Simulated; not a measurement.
The rock salt type across octet compounds

Level of theory: DFT PBE+D3(BJ), scalar-relativistic, plane waves, PAW. Settings: cutoff 420 eV, Γ-centred meshes spaced at most about 0.3 Å⁻¹, and about 0.25 Å⁻¹ or finer for metals (2π included), Gaussian smearing. No spin polarisation.

Energies over the elements count from the elements' standard structures at the same level, with no fitted energy shifts. The references include black phosphorus and crystalline Hg.

All take the rock salt type, Fm-3m (No. 225), relaxed alike; it needn't be the stable form of each. The radius is the covalent radius averaged over the atoms; ΔX is the difference between the highest and lowest Pauling electronegativity.

| compound | source | radius (Å) | ΔX | a (Å) | V (Å³/atom) | shortest distance (Å) | gap on mesh (eV) | ΔE_f (eV/atom) | over the lowest form computed (meV/atom) | forms computed |
| --- | --- | --- | --- | --- | --- | --- | --- | --- | --- | --- |
| InP | COD | 1.245 | 0.41 | 5.469 | 20.44 | 2.73 | 0 | -0.03 | 166 | 3 |
| HgTe | COD | 1.350 | 0.10 | 6.040 | 27.54 | 3.02 | 0 | -0.05 | 44 | 4 |
| CaSe | Materials Project, matches COD | 1.480 | 1.55 | ? | ? | ? | ? | ? | ? | ? |
| NaI | Materials Project, matches COD | 1.525 | 1.73 | 6.359 | 32.14 | 3.18 | 3.79 | -1.31 | 0 | 4 |
| KI | Materials Project, matches COD | 1.710 | 1.84 | 7.002 | 42.91 | 3.50 | 4.03 | -1.52 | 0 | 2 |

Question: Fit the lattice constant a against the radius and estimate it for CaSe.

Answer: Over the 4 rows the mean radius is 1.45750 Å and the mean lattice constant a is 6.2175 Å. The sums of products of deviations are S_xx = 0.125 and S_xy = 0.3858, so the slope is 0.3858/0.125 = 3.086 (r = 0.98, rms misfit 0.096 Å). At 1.480 Å the line gives 6.2175 + (3.086) × (1.480 − 1.45750) = 6.287 Å. The computed value is 5.871 Å, so the line is off by +0.416 Å, more than the largest miss among the fitted rows (0.154 Å), so the trend is a weak guide for this row.

Question: Do the same for the formation energy, against ΔX.

Answer: Over the 4 rows the mean ΔX is 1.0200 and the mean formation energy is -0.728 eV/atom. The sums of products of deviations are S_xx = 2.395 and S_xy = -2.112, so the slope is -2.112/2.395 = -0.8818 (r = -0.99, rms misfit 0.11 eV/atom). At 1.55 the line gives -0.728 + (-0.8818) × (1.55 − 1.0200) = -1.20 eV/atom. The computed value is -2.10 eV/atom, so the line is off by +0.90 eV/atom, more than the largest miss among the fitted rows (0.16 eV/atom), so the trend is a weak guide for this row. Series like this were kept mostly where the rows, the open one included, follow a line; many others don't.

The computed row in full:

| compound | source | radius (Å) | ΔX | a (Å) | V (Å³/atom) | shortest distance (Å) | gap on mesh (eV) | ΔE_f (eV/atom) | over the lowest form computed (meV/atom) | forms computed |
| --- | --- | --- | --- | --- | --- | --- | --- | --- | --- | --- |
| CaSe | Materials Project, matches COD | 1.480 | 1.55 | 5.871 | 25.29 | 2.94 | 1.98 | -2.10 | 0 | 2 |

Spin–orbit coupling, which can matter for Hg, I and Te, is left out. Kohn–Sham gaps at this level usually fall short of measured ones. The missing spin–orbit coupling can work the other way here. Cells held in a type by symmetry can be saddle points. Some types were kept out of the candidates beforehand, so the set may lack a known form.
